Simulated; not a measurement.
## Sn2Pt: equation of state with r2SCAN

Sn2Pt:

```
Pt Sn
1.0
     0.00000    3.21250    3.21250
     3.21250    0.00000    3.21250
     3.21250    3.21250    0.00000
Pt Sn
1 2
Direct
  0.00000 0.00000 0.00000
  0.75000 0.75000 0.75000
  0.25000 0.25000 0.25000
```

```
Program             : unnamed code
Task                : equation of state
Functional          : r2SCAN
Potentials or basis : built-in PAW
Cutoff              : 500 eV
Density cutoff      : 2000 eV
k mesh              : 7 × 7 × 7
Occupations         : fermi-dirac, width 0.05 eV
Spin                : no spin polarisation
```

* Equilibrium volume: 22.73 Å³/atom
* Bulk modulus: 109 GPa
* Pressure derivative of the bulk modulus: 4.5

Energy against volume, from the lowest point:
```csv
volume (Å³/atom),energy (meV/atom)
20.776,66.54
21.218,38.07
21.660,18.04
22.102,5.61
22.544,0.00
22.986,0.52
23.428,6.50
```

All runs of the series together: 21 s on 2 threads of Arm Neoverse V2, with other jobs on the host.

Caveat: the PAW data sets were made with another functional, which shifts forces and pressure a little. Spin-orbit coupling is left out, which matters for the levels of Pt.
